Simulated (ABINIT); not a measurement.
Input of an ABINIT 10.8.3 (patched build) run:

Contents of run.abi:

```
# Pseudopotentials
pp_dirpath "./"
pseudos "Pd.upf, Cu.upf"

# Structure
acell 2.988 2.988 2.988 Angstrom
rprim
     1.0000000000     0.0000000000     0.0000000000
     0.0000000000     1.0000000000     0.0000000000
     0.0000000000     0.0000000000     1.0000000000
ntypat 2
znucl 46 29
natom 2
typat 1 2
chkprim 0
chksymtnons 0
tolsym 1.0e-6
xred
            1/2            1/2            1/2
            0.0            0.0            0.0

# Plane-wave basis
ecut 46.0
ecutsm 0.5

# k points
kptopt 1
ngkpt 7 7 7
nshiftk 1
shiftk 0.0 0.0 0.0

# Exchange and correlation
ixc -116133

# Bands and occupations
nband 23
occopt 3
tsmear 0.05 eV

# SCF cycle
nstep 80
tolvrs 1.0e-12

# Output
iomode 3
prteig 0
prtebands 0
prtwf 0
prtden 0

# Relaxation
ionmov 2
optcell 2
ntime 50
tolmxf 2.0e-5
dilatmx 1.08
```

Potentials or basis: PseudoDojo NC SR PBEsol v0.4.1 standard.

Run with:

```console
$ mpirun --bind-to none -np 4 abinit run.abi > log 2>&1
```

(1) Estimate the space group after relaxing (to 0.05 Å).

(2) Estimate the relaxed cell.

Answers

(1) Pm-3m (No. 221).

(2) a = 2.960 Å, b = 2.960 Å, c = 2.960 Å, α = 90.00°, β = 90.00°, γ = 90.00°.

Time and hardware: the PBEsol cell relaxation behind this (2 atoms in its input) took 70 s of wall time on 4 MPI ranks of Intel Xeon Platinum 8259CL (Skylake/Cascade Lake). The host was shared with other jobs, which can slow a run.
